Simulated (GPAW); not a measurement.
# SrCoO3 (Pm-3m) in GPAW: convergence with smearing function

Aim: find how far smearing function must go before the results for SrCoO3 settle, at LDA. This setting moves, with any that are tied to it; all else stays.

Program: GPAW 26.7.0. These are calculated values, not measurements. Logs are shortened: lines on timing, memory, paths and dates and some standing lists are left out, and cuts for length are marked. The log counts tension as positive stress, the text compression.

**1. Starting point**

Symmetry: Pm-3m, No. 221, cubic system. Conventional cell: a = 3.829 Å, b = 3.829 Å, c = 3.829 Å, α = 90.00°, β = 90.00°, γ = 90.00°. Around Sr (site symmetry m-3m) lie 12 O at 2.71 Å. Co (site symmetry m-3m) has 6 O at 1.91 Å as nearest neighbours. O (site symmetry 4/mmm) has 2 Co at 1.91 Å as nearest neighbours.

**2. With smearing function fermi-dirac**

run.py reads:

```python
from ase.dft.bandgap import bandgap
from ase.io import read, write
from ase.units import GPa
from gpaw import GPAW, PW

atoms = read('POSCAR')
atoms.set_initial_magnetic_moments([0.0, 2.0, 0.0, 0.0, 0.0])

calc = GPAW(mode=PW(800),
            xc='LDA',
            kpts={'size': (5, 5, 5), 'gamma': True},
            occupations={'name': 'fermi-dirac', 'width': 0.1},
            nbands=34,
            convergence={'density': 1e-05, 'energy': 1e-05},
            maxiter=100,
            txt='gpaw.txt')
atoms.calc = calc
energy = atoms.get_potential_energy()
forces = atoms.get_forces()
stress = atoms.get_stress()
calc.write('gs.gpw')
write('result.traj', atoms)
print(f'Energy: {energy:.6f} eV')
print('Forces (eV/A):')
print(forces.round(4))
print('Stress (GPa):', (stress / GPa).round(3))
print('Moments:', calc.get_magnetic_moments().round(3))
print('Fermi level:', round(calc.get_fermi_level(), 4), 'eV')
print(f'Gap: {bandgap(calc)[0]:.4f} eV, direct: {bandgap(calc, direct=True)[0]:.4f} eV')
```

POSCAR reads:

```
SrCoO3
1.0
    3.8289000000      0.0000000000      0.0000000000
    0.0000000000      3.8289000000      0.0000000000
    0.0000000000      0.0000000000      3.8289000000
Sr Co O
1 1 3
Direct
    0.0000000000      0.0000000000      0.0000000000
    0.5000000000      0.5000000000      0.5000000000
    0.5000000000      0.0000000000      0.5000000000
    0.0000000000      0.5000000000      0.5000000000
    0.5000000000      0.5000000000      0.0000000000
```

Potentials or basis: the program's PAW data sets (release 1.2.1) made for this functional, pw.

On the command line:

```bash
> OMP_NUM_THREADS=1 python run.py
```

gpaw.txt:

```text
__  _  _
 | _ |_)|_||  |
 |__||  | ||/\| - 26.7.0

Input parameters:
  mode=PW(ecut=800.0),
  convergence={'density': 1e-05, 'energy': 1e-05},
  kpts=MonkhorstPack(size=(5, 5, 5), gamma=True),
  maxiter=100,
  nbands=34,
  occupations=Occupations(name='fermi-dirac', width=0.1),
  xc=XC(name='LDA')

Diagonalizing LCAO Hamiltonian
Converting LCAO to pw mode
   .--------.
  /|        |
 * |        |
 | |        |
 |O|  Co    |
 | .-O------.
 |/   O    /
 Sr-------*

Atoms  # Å, Bohr magnetons
|   | symbol |        x |        y |        z |    initial magnetic moments |
|---|--------|----------|----------|----------|-----------------------------|
| 0 |     Sr | 0.000000 | 0.000000 | 0.000000 | ( 0.0000,  0.0000,  0.0000) |
| 1 |     Co | 1.914450 | 1.914450 | 1.914450 | ( 0.0000,  0.0000,  2.0000) |
| 2 |      O | 1.914450 | 0.000000 | 1.914450 | ( 0.0000,  0.0000,  0.0000) |
| 3 |      O | 0.000000 | 1.914450 | 1.914450 | ( 0.0000,  0.0000,  0.0000) |
| 4 |      O | 1.914450 | 1.914450 | 0.000000 | ( 0.0000,  0.0000,  0.0000) |

Unit cell  # Å
| periodic |        x |        y |        z |  lengths |    angles |
|----------|----------|----------|----------|----------|-----------|
|      yes | 3.828900 | 0.000000 | 0.000000 | 3.828900 | 90.000000 |
|      yes | 0.000000 | 3.828900 | 0.000000 | 3.828900 | 90.000000 |
|      yes | 0.000000 | 0.000000 | 3.828900 | 3.828900 | 90.000000 |

Number of symmetries: 48
Symmetry operations  # r_c * U_cc + t_c -> r_c
|    | kind |            matrix            |
|----|------|------------------------------|
|  0 |  E   |  1, 0, 0,  0, 1, 0,  0, 0, 1 |
|  1 |  σ   |  1, 0, 0,  0, 1, 0,  0, 0,-1 |
|  2 |  σ   |  1, 0, 0,  0, 0, 1,  0, 1, 0 |
|  3 |  C4  |  1, 0, 0,  0, 0, 1,  0,-1, 0 |
|  4 |  C4  |  1, 0, 0,  0, 0,-1,  0, 1, 0 |
|  5 |  σ   |  1, 0, 0,  0, 0,-1,  0,-1, 0 |
|  6 |  σ   |  1, 0, 0,  0,-1, 0,  0, 0, 1 |
|  7 |  C2  |  1, 0, 0,  0,-1, 0,  0, 0,-1 |
|  8 |  σ   |  0, 1, 0,  1, 0, 0,  0, 0, 1 |
|  9 |  C2  |  0, 1, 0,  1, 0, 0,  0, 0,-1 |
| 10 |  C3  |  0, 1, 0,  0, 0, 1,  1, 0, 0 |
| 11 |  S6  |  0, 1, 0,  0, 0, 1, -1, 0, 0 |
| 12 |  S6  |  0, 1, 0,  0, 0,-1,  1, 0, 0 |
| 13 |  C3  |  0, 1, 0,  0, 0,-1, -1, 0, 0 |
| 14 |  C4  |  0, 1, 0, -1, 0, 0,  0, 0, 1 |
| 15 |  S4  |  0, 1, 0, -1, 0, 0,  0, 0,-1 |
| 16 |  C3  |  0, 0, 1,  1, 0, 0,  0, 1, 0 |
| 17 |  S6  |  0, 0, 1,  1, 0, 0,  0,-1, 0 |
| 18 |  σ   |  0, 0, 1,  0, 1, 0,  1, 0, 0 |
| 19 |  C4  |  0, 0, 1,  0, 1, 0, -1, 0, 0 |
| 20 |  C2  |  0, 0, 1,  0,-1, 0,  1, 0, 0 |
| 21 |  S4  |  0, 0, 1,  0,-1, 0, -1, 0, 0 |
| 22 |  S6  |  0, 0, 1, -1, 0, 0,  0, 1, 0 |
| 23 |  C3  |  0, 0, 1, -1, 0, 0,  0,-1, 0 |
| 24 |  S6  |  0, 0,-1,  1, 0, 0,  0, 1, 0 |
| 25 |  C3  |  0, 0,-1,  1, 0, 0,  0,-1, 0 |
| 26 |  C4  |  0, 0,-1,  0, 1, 0,  1, 0, 0 |
| 27 |  σ   |  0, 0,-1,  0, 1, 0, -1, 0, 0 |
| 28 |  S4  |  0, 0,-1,  0,-1, 0,  1, 0, 0 |
| 29 |  C2  |  0, 0,-1,  0,-1, 0, -1, 0, 0 |
| 30 |  C3  |  0, 0,-1, -1, 0, 0,  0, 1, 0 |
| 31 |  S6  |  0, 0,-1, -1, 0, 0,  0,-1, 0 |
| 32 |  C4  |  0,-1, 0,  1, 0, 0,  0, 0, 1 |
| 33 |  S4  |  0,-1, 0,  1, 0, 0,  0, 0,-1 |
| 34 |  S6  |  0,-1, 0,  0, 0, 1,  1, 0, 0 |
| 35 |  C3  |  0,-1, 0,  0, 0, 1, -1, 0, 0 |
| 36 |  C3  |  0,-1, 0,  0, 0,-1,  1, 0, 0 |
| 37 |  S6  |  0,-1, 0,  0, 0,-1, -1, 0, 0 |
| 38 |  σ   |  0,-1, 0, -1, 0, 0,  0, 0, 1 |
| 39 |  C2  |  0,-1, 0, -1, 0, 0,  0, 0,-1 |
| 40 |  σ   | -1, 0, 0,  0, 1, 0,  0, 0, 1 |
[... 121 lines left out ...]
    |    p |        |      18.016 |    0.598 |
    |    d |        |       0.000 |    0.619 |

    Using partial waves for O as LCAO basis

Reference energy: -130318.725973  # eV

eigensolver:
  PPCG
  Converge bands: occupied
  niter=2

density mixing:
  MSR1-Mixer
  Pratt-step length: 0.05
  Maximum mixing coefficient: 0.75
  Old densities: 10
  SVD Regularization: 0.005
  Good broyden scale: 1.0
  Trust region scale: 1.0
  Backstep threshold: 4.0
  History deletion threshold: 6.0
  Fourier metric: weight=20.0, sigma=0.015

occupation numbers:
  Fermi-Dirac:
    width: 0.1000  # eV

poisson solver:
  ecut: 6400.0  # eV

xc functional:
  name: None

convergence criteria:
- Maximum integral of absolute [dens]ity change: 1e-05 electrons / valence electron
- Maximum [total energy] change in last 3 cyles: 1e-05 eV / valence electron
- Maximum integral of absolute [eigenst]ate change: 4e-08 eV^2 / valence electron
maximum number of iterations: 100

SCF iterations
|iter     | |      energy | eigst |  dens |  magmom |
|---------|-|-------------|-------|-------|---------|
|iter:   1| |  -42.081459 | +0.40 |       |  +2.0041|
|iter:   2| |  -40.177412 | -1.44 | -0.83 |  +2.0321|
|iter:   3| |  -38.774018 | -1.08 | -0.93 |  +2.1039|
|iter:   4| |  -38.416372 | -1.71 | -1.05 |  +2.0675|
|iter:   5| |  -38.301751 | -2.46 | -1.32 |  +2.0710|
|iter:   6| |  -38.305008 | -3.09 | -1.54 |  +2.1359|
|iter:   7| |  -38.304487 | -4.33 | -2.27 |  +2.1323|
|iter:   8| |  -38.305551 | -4.63 | -2.52 |  +2.1249|
|iter:   9| |  -38.305634 | -4.74 | -2.56 |  +2.1219|
|iter:  10| |  -38.305756c| -5.74 | -3.20 |  +2.1169|
|iter:  11| |  -38.305721c| -6.70 | -3.59 |  +2.1143|
|iter:  12| |  -38.305724c| -7.63c| -4.31 |  +2.1141|
|iter:  13| |  -38.305730c| -7.72c| -4.57 |  +2.1139|
|iter:  14| |  -38.305730c| -8.90c| -5.42c|  +2.1139|

Converged in 14 steps
Energy contributions relative to reference atoms: (reference = -130318.725973)

Energy contributions:
  Kinetic:          21.254706
  Coulomb:         -20.902291
  Zero:              0.343231
  External:          0.000000
  Xc:              -38.948580
  Entropy:          -0.105592
  Spinorbit:         0.000000
  ----------------------------
  Free energy:     -38.358526
  Extrapolated:    -38.305730

dipole moment: (-25.712354, -25.712354, -25.712354)  # |e|*Ang

Total magnetic moment: (0.000000, 0.000000, 2.113863)

Local magnetic moments
|        x |        y |        z |
|----------|----------|----------|
| 0.000000 | 0.000000 | 0.009809 |  # Sr   0
| 0.000000 | 0.000000 | 1.569554 |  # Co   1
| 0.000000 | 0.000000 | 0.100967 |  # O    2
| 0.000000 | 0.000000 | 0.100967 |  # O    3
| 0.000000 | 0.000000 | 0.100967 |  # O    4

Fermi level: 6.461
Eigenvalues  # (at kpt = [0.000, 0.000, 0.000])
| band index |      eig [eV] | occ [0-1] |      eig [eV] | occ [0-1] |
|------------|---------------|-----------|---------------|-----------|
|          0 |       -26.002 |     1.000 |       -25.991 |     1.000 |
|        ... |               |           |               |           |
|         13 |         4.488 |     1.000 |         5.010 |     1.000 |
|         14 |         4.488 |     1.000 |         5.010 |     1.000 |
|         15 |         4.703 |     1.000 |         5.010 |     1.000 |
|         16 |         4.703 |     1.000 |         5.686 |     1.000 |
|         17 |         4.703 |     1.000 |         5.686 |     1.000 |
|         18 |         5.437 |     1.000 |         5.686 |     1.000 |
[... 8 lines left out ...]
|         27 |        16.725 |     0.000 |        17.127 |     0.000 |
|         28 |        23.049 |     0.000 |        23.250 |     0.000 |
|        ... |               |           |               |           |
|         33 |        25.920 |     0.000 |        26.222 |     0.000 |

No gap
No difference between direct/indirect transitions

Forces  # eV/Ang
|       x |        y |       z |
|---------|----------|---------|
| 0.00000 |  0.00000 | 0.00000 |  # Sr   0
| 0.00000 |  0.00000 | 0.00000 |  # Co   1
| 0.00000 |  0.00000 | 0.00000 |  # O    2
| 0.00000 | -0.00000 | 0.00000 |  # O    3
| 0.00000 |  0.00000 | 0.00000 |  # O    4

Stress tensor  # eV/Ang^3
|         x |         y |        z |
|-----------|-----------|----------|
|  0.079359 | -0.000000 | 0.000000 |
| -0.000000 |  0.079359 | 0.000000 |
|  0.000000 |  0.000000 | 0.079359 |

# Writing to gs.gpw (mode='')
```

Run time: 34 s. Hardware: 1 thread of Arm Neoverse V2, shared host; peak memory 0.21 GiB.

Results:

* Free energy: -38.3585 eV
* Pressure: -12.7 GPa
* Band gap on the k mesh: none (metal or under the smearing width)
* Net moment: 2.11 μB per cell
* Site moments: Sr +0.01; Co +1.57; O +0.10 μB

**3. With smearing function gaussian**

Edit run.py of step 2 so:

```diff
@@ -11,3 +11,3 @@
             kpts={'size': (5, 5, 5), 'gamma': True},
-            occupations={'name': 'fermi-dirac', 'width': 0.1},
+            occupations={'name': 'methfessel-paxton', 'order': 0, 'width': 0.1},
             nbands=34,
```

POSCAR is that of step 2.

Potentials or basis: the program's PAW data sets (release 1.2.1) made for this functional, pw.

On the command line:

```bash
> OMP_NUM_THREADS=1 python run.py
```

It took 34 s on 1 thread of Arm Neoverse V2, shared host; peak memory 0.2 GiB.

Results (log left out):

```
Free energy            : -38.3102 eV
Pressure               : -12.8 GPa
Band gap on the k mesh : none (metal or under the smearing width)
Net moment             : 2.09 μB per cell
Site moments           : Sr +0.01; Co +1.55; O +0.10 μB
```

**4. With smearing function marzari-vanderbilt**

Edit run.py of step 3 so:

```diff
@@ -11,3 +11,3 @@
             kpts={'size': (5, 5, 5), 'gamma': True},
-            occupations={'name': 'methfessel-paxton', 'order': 0, 'width': 0.1},
+            occupations={'name': 'marzari-vanderbilt', 'width': 0.1},
             nbands=34,
```

POSCAR is that of step 3.

On the command line:

```bash
> OMP_NUM_THREADS=1 python run.py
```

Wall time 34 s (1 thread of Arm Neoverse V2, shared host); peak memory 0.2 GiB.

The run converged. Its results:

* Free energy: -38.3031 eV
* Pressure: -12.8 GPa
* Band gap on the k mesh: none (metal or under the smearing width)
* Net moment: 2.09 μB per cell
* Site moments: Sr +0.01; Co +1.55; O +0.10 μB

**5. With smearing function methfessel-paxton**

Edit run.py of step 4 so:

```diff
@@ -11,3 +11,3 @@
             kpts={'size': (5, 5, 5), 'gamma': True},
-            occupations={'name': 'marzari-vanderbilt', 'width': 0.1},
+            occupations={'name': 'methfessel-paxton', 'width': 0.1, 'order': 1},
             nbands=34,
```

POSCAR is that of step 4.

On the command line:

```bash
> OMP_NUM_THREADS=1 python run.py
```

Run time: 33 s. Hardware: 1 thread of Arm Neoverse V2, shared host; peak memory 0.2 GiB.

The run converged. Its results:

```yaml
Free_energy: -38.2978 eV
Pressure: -12.7 GPa
Band_gap_on_the_k_mesh: none (metal or under the smearing width)
Net_moment: 2.09 μB per cell
Site_moments: Sr +0.01; Co +1.54; O +0.10 μB
```

**6. With smearing function tetrahedron-method**

Edit run.py of step 5 so:

```diff
@@ -11,3 +11,3 @@
             kpts={'size': (5, 5, 5), 'gamma': True},
-            occupations={'name': 'methfessel-paxton', 'width': 0.1, 'order': 1},
+            occupations={'name': 'tetrahedron-method'},
             nbands=34,
```

POSCAR is that of step 5.

Potentials or basis: the program's PAW data sets (release 1.2.1) made for this functional, pw.

On the command line:

```bash
> OMP_NUM_THREADS=1 python run.py
```

It took 34 s on 1 thread of Arm Neoverse V2, shared host; peak memory 0.21 GiB.

The run converged. Its results:

```yaml
Free_energy: -38.1390 eV
Pressure: -11.5 GPa
Band_gap_on_the_k_mesh: none (metal or under the smearing width)
Net_moment: 2.40 μB per cell
Site_moments: Sr +0.01; Co +1.76; O +0.12 μB
```

**7. With smearing function improved-tetrahedron-method**

Edit run.py of step 6 so:

```diff
@@ -11,3 +11,3 @@
             kpts={'size': (5, 5, 5), 'gamma': True},
-            occupations={'name': 'tetrahedron-method'},
+            occupations={'name': 'improved-tetrahedron-method'},
             nbands=34,
```

POSCAR is that of step 6.

On the command line:

```bash
> OMP_NUM_THREADS=1 python run.py
```

Wall time 32 s (1 thread of Arm Neoverse V2, shared host); peak memory 0.2 GiB.

The run converged. Its results:

| Item | Value |
| --- | --- |
| Free energy | -38.2828 eV |
| Pressure | -12.3 GPa |
| Band gap on the k mesh | none (metal or under the smearing width) |
| Net moment | 2.39 μB per cell |
| Site moments | Sr +0.01; Co +1.73; O +0.13 μB |

**8. With smearing function fixed**

Edit run.py of step 7 so:

```diff
@@ -11,3 +11,3 @@
             kpts={'size': (5, 5, 5), 'gamma': True},
-            occupations={'name': 'improved-tetrahedron-method'},
+            occupations={'width': 0.0},
             nbands=34,
```

POSCAR is that of step 7.

On the command line:

```bash
> OMP_NUM_THREADS=1 python run.py
```

Wall time 36 s (1 thread of Arm Neoverse V2, shared host); peak memory 0.2 GiB.

It converged, with:

```yaml
Free_energy: -38.2971 eV
Pressure: -12.4 GPa
Band_gap_on_the_k_mesh: none (metal or under the smearing width)
Net_moment: 2.09 μB per cell
Site_moments: Sr +0.01; Co +1.53; O +0.10 μB
```

**9. Result**

```csv
smearing function,"energy less the tightest run, at zero smearing (meV/atom)",pressure (GPa),largest site moment (μB),SCF cycles,CPU time (s),peak memory (GiB)
fermi-dirac,-1.73,-12.71,1.57,14,34,0.21
gaussian,-0.40,-12.80,1.55,14,34,0.2
marzari-vanderbilt,-1.21,-12.76,1.55,14,34,0.2
methfessel-paxton,-0.06,-12.68,1.54,13,33,0.2
tetrahedron-method,31.63,-11.51,1.76,14,34,0.21
improved-tetrahedron-method,2.85,-12.31,1.73,13,32,0.2
fixed,0.00,-12.40,1.53,15,36,0.2
```

Against the tightest run, the pressure stays within 0.1 GPa from improved-tetrahedron-method on. Not settled before the last step: the energy (to 1 meV/atom), the largest site moment (to 0.02 μB). Narrower smearing needs a denser k mesh, so at a fixed mesh the narrowest width isn't the most accurate. The tightest run that finished is the yardstick and may itself not be fully converged.

Caveats: a cell with one magnetic atom can't hold antiferromagnetic order, which such compounds often take; semilocal functionals often make such compounds metallic where correlation or magnetic order opens a gap, which also shifts bond lengths.
